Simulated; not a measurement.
Computed with an electronic-structure code, DFT PBE, scalar-relativistic, plane waves, PAW. Settings: cutoff 420 eV, Γ-centred meshes no coarser than 0.19 Å⁻¹ for metals and 0.3 Å⁻¹ for insulators (2π included), Gaussian smearing.

These are static lattice energies at zero pressure. The comparison covers the computed candidates alone. For metals, differences of a few meV/atom aren't resolved. No run is spin-polarised.

(1) Which of these relaxed structures of AlAg₂ is the lowest in energy?
A.

```cif
data_structure
_symmetry_space_group_name_H-M 'Cmcm'
_symmetry_Int_Tables_number 63
_cell_length_a 8.9085
_cell_length_b 4.9359
_cell_length_c 4.6167
_cell_angle_alpha 90.000
_cell_angle_beta 90.000
_cell_angle_gamma 90.000
_cell_volume 203.01
loop_
_atom_site_label
_atom_site_type_symbol
_atom_site_symmetry_multiplicity
_atom_site_Wyckoff_symbol
_atom_site_fract_x
_atom_site_fract_y
_atom_site_fract_z
_atom_site_occupancy
Al1 Al 4 c 0.00000 0.18259 0.75000 1
Ag1 Ag 8 g 0.66011 0.18867 0.75000 1
```

B.

```cif
data_structure
_symmetry_space_group_name_H-M 'P6/mmm'
_symmetry_Int_Tables_number 191
_cell_length_a 4.6893
_cell_length_b 4.6893
_cell_length_c 2.7739
_cell_angle_alpha 90.000
_cell_angle_beta 90.000
_cell_angle_gamma 120.000
_cell_volume 52.83
loop_
_atom_site_label
_atom_site_type_symbol
_atom_site_symmetry_multiplicity
_atom_site_Wyckoff_symbol
_atom_site_fract_x
_atom_site_fract_y
_atom_site_fract_z
_atom_site_occupancy
Al1 Al 1 a 0.00000 0.00000 0.00000 1
Ag1 Ag 2 d 0.33333 0.66667 0.50000 1
```

## Answers

(1) A. The Cmcm (No. 63) one; the other lies 146 meV/atom higher.

Cost: 5 of the runs behind this (PBE cell relaxation) took 13 s to 3.8 min of wall time each (median 47 s), on one thread of Arm Neoverse V1 or Intel Xeon Platinum 8375C (Ice Lake), where recorded. Launch command of the longest: `dft run input.yaml --threads 1 --pin off --max-ram 2560MiB --backend cpu --events-out ev --progress --plain --runs-dir out`. Some hosts were shared, so the times are rough. The program was a development build.
